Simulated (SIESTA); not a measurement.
# VO2 under changes of volume

One of the cells (12.336 Å³/atom); the others are scaled copies at fixed shape and fractional positions:

```xyz
3
Lattice="2.5121 -1.5336 0.0000 2.5121 1.5336 0.0000 -1.5529 0.0000 4.8032" Properties=species:S:1:pos:R:3 pbc="T T T"
V     0.0000    0.0000    0.0000
O     0.0740    0.0000    3.8374
O     3.3972    0.0000    0.9658
```

The cell comes from a database or a generator and needn't be the stable form of this composition.

```yaml
Program: SIESTA 5.4.2
Functional: LDA
Potentials_or_basis: PseudoDojo 0.4 standard (LDA files)
Basis: DZP (energy shift 0.003 Ry; two zetas on semicore shells)
Grid_cutoff: 800 Ry
Energy_shift: 0.003 Ry
k_mesh: 8 × 8 × 4
Occupations: fermi-dirac, width 0.05 eV
Spin: collinear spin, ferromagnetic start
Starting_moments: "[2.0, 0.0, 0.0] μB"
```

```csv
volume (Å³/atom),energy over the lowest point (meV/atom),pressure (GPa),largest force (eV/Å)
11.596,0.00,-4.0,0.680
11.843,9.37,-8.0,0.560
12.090,24.66,-11.7,0.633
12.336,45.23,-14.9,0.815
12.583,70.50,-17.8,1.034
12.830,99.95,-20.3,1.257
13.077,?,?,?
```

Question: What does the run at 13.077 Å³/atom give?

Answer: Energy over the lowest point 133.17 meV/atom; pressure -22.7 GPa; largest force 1.473 eV/Å.

Worked out: A Birch-Murnaghan fit of order 3 (a polynomial in V^(-2/3)) to the other rows has its minimum at 11.38 Å³/atom, just outside them, with B0 = V·E''(V) = 224 GPa and B' = 4.6 at fixed shape and positions, which overstates the stiffness. It gives 133.07 meV/atom at 13.077 Å³/atom, against the run's 133.17, and -dE/dV = -22.6 GPa, against -22.7.

Energies are extrapolated to zero smearing.

Caveats: the basis of atomic orbitals isn't converged, which shifts pressures, moduli and gaps; forces of over 1 eV/Å show positions far from the minimum, so gaps and moduli don't describe the material at rest (some runs).

Run times: 7 timed runs behind this (LDA single point; inputs of 3 atoms) took 2.1 to 3.6 min of wall time each (median 2.8 min), on one thread of AMD EPYC 7R43 (Zen 3). Launch command of the longest: `siesta < VO2.fdf > VO2.out 2>&1`. The hosts were shared with other jobs, which can slow a run.
